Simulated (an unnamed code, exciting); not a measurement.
Given: the input of a run of the unnamed code on TiBr2.

Contents of input.yaml:

```yaml
crystal:
  lattice:
    - [3.629, 0.0, 0.0]
    - [-1.8145, 3.1428061903, 0.0]
    - [0.0, 0.0, 6.492]
  atoms:
    - { symbol: Br, position: [0.6666666667, 0.3333333333, 0.75] }
    - { symbol: Br, position: [0.3333333333, 0.6666666667, 0.25] }
    - { symbol: Ti, position: [0.0, 0.0, 0.0] }
kpoints:
  mp_grid: { grid: [8, 8, 4] }
scf:
  occupations: { method: fermi_dirac, width: 0.05 }
hamiltonian:
  xc: pbesol
  pseudopotentials: { kind: all_electron, lapw: { basis_error: 0.001 } }
output:
  forces: true
  stress: true
  eigenvalues: true
  populations: true
```

Potentials or basis: all-electron LAPW, scalar-relativistic.

The run is started by

```console
$ dft run input.yaml --threads 2 --pin off --max-ram 8192MiB --backend cpu --events-out ev --progress --plain --runs-dir out
```

**Question.** What does the same run look like in exciting sodium? Potentials or basis there: all-electron LAPW+lo, shipped species files, valence relativity iora*.

**Answer.** As run (cutoffs and basis follow the program's own potentials, and thresholds, step limits or extra output files can differ):

The input input.xml:

```xml
<input>
  <title>TiBr2</title>
  <structure speciespath="./" tshift="false">
    <crystal scale="1">
      <basevect>6.857816106267 0.000000000000 0.000000000000</basevect>
      <basevect>-3.428908053133 5.939042962446 0.000000000000</basevect>
      <basevect>0.000000000000 0.000000000000 12.268102001070</basevect>
    </crystal>
    <species speciesfile="Br.xml" rmt="2">
      <atom coord="0.666666666700 0.333333333300 0.750000000000"/>
      <atom coord="0.333333333300 0.666666666700 0.250000000000"/>
    </species>
    <species speciesfile="Ti.xml" rmt="2">
      <atom coord="0.000000000000 0.000000000000 0.000000000000"/>
    </species>
  </structure>
  <groundstate do="fromscratch" ngridk="8 8 4" rgkmax="9" gmaxvr="14" lmaxapw="10" lmaxmat="10" lmaxvr="8" xctype="GGA_PBE_SOL" stype="Fermi Dirac" swidth="0.00183747" nempty="16" ValenceRelativity="iora*" epsengy="1e-05" epspot="1e-05" maxscl="60" tforce="true" outputlevel="normal"/>
  <properties>
    <chargedensityplot>
      <plot3d>
        <box grid="19 19 33">
          <origin coord="0 0 0"/>
          <point coord="1 0 0"/>
          <point coord="0 1 0"/>
          <point coord="0 0 1"/>
        </box>
      </plot3d>
    </chargedensityplot>
    <elfplot>
      <plot3d>
        <box grid="19 19 33">
          <origin coord="0 0 0"/>
          <point coord="1 0 0"/>
          <point coord="0 1 0"/>
          <point coord="0 0 1"/>
        </box>
      </plot3d>
    </elfplot>
    <exccplot>
      <plot3d>
        <box grid="19 19 33">
          <origin coord="0 0 0"/>
          <point coord="1 0 0"/>
          <point coord="0 1 0"/>
          <point coord="0 0 1"/>
        </box>
      </plot3d>
    </exccplot>
  </properties>
</input>
```

Potentials or basis: all-electron LAPW+lo, shipped species files, valence relativity iora*.

Launch:

```sh
$ OMP_NUM_THREADS=1 exciting_smp
```

Both were run:

|  | unnamed code | exciting |
| --- | --- | --- |
| Largest force | 0.335 eV/Å | 0.338 eV/Å |

Where the unnamed code's input types no cutoff or centring, it takes its own default and a Γ-centred mesh.

Wall-clock times with 3 atoms in the input: PBEsol single point in the unnamed code, 10 s on 2 threads of Arm Neoverse V2. Each time covers all that its run computed. The hosts were shared, so the times are rough. The unnamed code was a development build.
